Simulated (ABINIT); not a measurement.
## HgS: band structure with BLYP

Crystal: HgS.

```xyz
2
Lattice="0.0000 2.7908 2.7908 2.7908 0.0000 2.7908 2.7908 2.7908 0.0000" Properties=species:S:1:pos:R:3 pbc="T T T"
Hg    0.0000    0.0000    0.0000
S     2.7908    2.7908    2.7908
```

Measurements of this composition are mostly on another form, of space group No. 152.

| Property | Result |
| --- | --- |
| Program | ABINIT 10.8.3 (patched build) |
| Task | band structure |
| Functional | BLYP |
| Potentials or basis | JTH PAW PBE v2.0 |
| Cutoff | 544 eV |
| k mesh | 8 × 8 × 8 |
| Occupations | fermi-dirac, width 0.05 eV |
| Spin | no spin polarisation |
| Fine-grid cutoff | 1088.46 eV |
| Exchange and correlation inside the PAW spheres | full angular mesh (pawxcdev 0, this build's default; the released program takes 1) |

- Pressure: 5.0 GPa
- Band gap on the k mesh: none (metal or under the smearing width)
- Valence electrons inside the program's atomic spheres: Hg 9.89; S 3.52

Levels at the corners of the path, in eV from the Fermi level:
| point | band 5 | band 6 | band 7 | band 8 | band 9 | band 10 | band 11 | band 12 | band 13 | band 14 |
| --- | --- | --- | --- | --- | --- | --- | --- | --- | --- | --- |
| Γ | -6.19 | -6.19 | -1.21 | -1.21 | -1.21 | -0.94 | 9.78 | 9.78 | 9.78 | 10.87 |
| X | -5.78 | -5.22 | -4.20 | -2.39 | -2.39 | -1.71 | 7.02 | 9.08 | 10.51 | 10.51 |
| W | -5.78 | -5.40 | -3.60 | -3.14 | -3.14 | 2.07 | 6.37 | 7.57 | 7.57 | 12.52 |
| K | -5.83 | -5.58 | -4.03 | -3.51 | -1.44 | 0.79 | 6.57 | 8.15 | 8.42 | 10.51 |
| Γ | -6.19 | -6.19 | -1.21 | -1.21 | -1.21 | -0.94 | 9.78 | 9.78 | 9.78 | 10.87 |
| L | -5.88 | -5.88 | -4.85 | 0.10 | 0.10 | 3.39 | 4.57 | 5.70 | 5.70 | 12.34 |
| U | -5.83 | -5.58 | -4.03 | -3.51 | -1.44 | 0.79 | 6.57 | 8.15 | 8.42 | 10.51 |
| W | -5.78 | -5.40 | -3.60 | -3.14 | -3.14 | 2.07 | 6.37 | 7.57 | 7.57 | 12.52 |
| L | -5.88 | -5.88 | -4.85 | 0.10 | 0.10 | 3.39 | 4.57 | 5.70 | 5.70 | 12.34 |
| K | -5.83 | -5.58 | -4.03 | -3.51 | -1.44 | 0.79 | 6.57 | 8.15 | 8.42 | 10.51 |

Wall time 2.4 min on 1 thread of Arm Neoverse V1 (shared host), peak memory 0.15 GiB.

Caveat: the PAW data sets were made with another functional, which shifts forces and pressure a little; spin-orbit coupling is left out, which moves the levels of the heavy elements.
